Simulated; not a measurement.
**Stress against strain in ScPd3**

```yaml
crystal:
  lattice:
    - [3.96900, 0.00000, 0.00000]
    - [0.00000, 3.96900, 0.00000]
    - [0.00000, 0.00000, 3.96900]
  atoms:
    - { symbol: Sc, position: [0.00000, 0.00000, 0.00000] }
    - { symbol: Pd, position: [0.00000, 0.50000, 0.50000] }
    - { symbol: Pd, position: [0.50000, 0.00000, 0.50000] }
    - { symbol: Pd, position: [0.50000, 0.50000, 0.00000] }
```

Atom numbers follow the list: Sc1, Pd2, Pd3, Pd4.

The conventional cell has a = 3.969 Å, b = 3.969 Å, c = 3.969 Å, α = 90.00°, β = 90.00°, γ = 90.00°. Around Sc (atom 1) lie 12 Pd at 2.81 Å. Pd (atom 2) has 4 Sc at 2.81 Å and 8 Pd at 2.81 Å as nearest neighbours.

The cell comes from COD entry 1523568, which wasn't checked; take it as a given geometry.

Spin polarisation is left out, and whether a magnetic state lies lower isn't shown here.

The calculation used an electronic-structure code, DFT, PBEsol, all-electron LAPW, scalar-relativistic.

Sampling and basis: a Γ-centred 8×8×8 k mesh, Fermi–Dirac smearing of 0.05 eV, basis error target 1 meV/atom, no spin polarisation.

The strain is applied along the Cartesian axes of the cell as listed (the other components stay zero). Fractional coordinates are held (clamped ions).

σ is the change of stress from the unstrained cell, whose pressure is -3.29 GPa (positive in compression); in σ tension is positive, so slopes are stress–strain coefficients at that pressure. In a metal the k mesh adds noise.

Only quantities that a quadratic follows smoothly over the whole series are listed; rougher ones are left out.

```
    εzz  σzz (GPa)  σxx (GPa)
-0.0200      -4.52      -2.63
 0.0000       0.00       0.00
 0.0100       2.06       1.18
 0.0200       3.99       2.28
```

(1) Fit the series and read off the stiffness at zero strain.

(2) One run, at εzz = -0.0100, is withheld. Predict its row.

Results:

(1) Least-squares fits y = p0 + p1 x + p2 x² to the rows give σzz (GPa): p1 = 213, p2 = -660; σxx (GPa): p1 = 123, p2 = -430. So C11 = 213 GPa and C12 = 123 GPa, which gives B = (C11 + 2 C12)/3 = 153 GPa.

(2) The fits give -2.19, -1.27; the run gave -2.19, -1.27.

Run times: 5 timed runs behind this (inputs of 4 atoms) took 44 s to 2.8 min of wall time each (median 2.6 min), on one thread of Arm Neoverse V1 or Intel Xeon 6975P-C (Granite Rapids). Launch command: `dft run input.yaml --threads 1 --pin off --max-ram 4096MiB --backend cpu --events-out ev --progress --plain --runs-dir out`. The hosts were shared, and the program was a development build.
